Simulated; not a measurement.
Input and command of a plane-wave DFT calculation:

```yaml
crystal:
  lattice:
    - [0.0, 3.0315, 3.0315]
    - [3.0315, 0.0, 3.0315]
    - [3.0315, 3.0315, 0.0]
  atoms:
    - { symbol: Ga, position: [0.25, 0.25, 0.25] }
    - { symbol: Ga, position: [0.75, 0.75, 0.75] }
    - { symbol: Au, position: [0.0, 0.0, 0.0] }
basis:
  ecutwfc: 420
kpoints:
  mp_grid: { grid: [6, 6, 6] }
hamiltonian:
  xc: pbesol
scf:
  occupations: { method: gaussian, width: 0.1 }
output:
  forces: true
  stress: true
  eigenvalues: true
```

```bash
dft run input.yaml --threads 4 --pin off --max-ram 9216MiB --backend cpu --events-out ev --progress --plain --runs-dir out
```

Processor: Intel(R) Xeon(R) 6975P-C (Granite Rapids), 4 threads, on a host shared with other jobs.

How long does it run, and how much memory does it take?

About 0.44 s on 4 threads of Intel(R) Xeon(R) 6975P-C (Granite Rapids), on a shared host, peak memory 0.39 GiB. It solves 27 bands at 16 k points (the mesh reduced by the symmetry that the task leaves, which can be less than the crystal's) with about 1067 plane waves, in 6 SCF iterations.
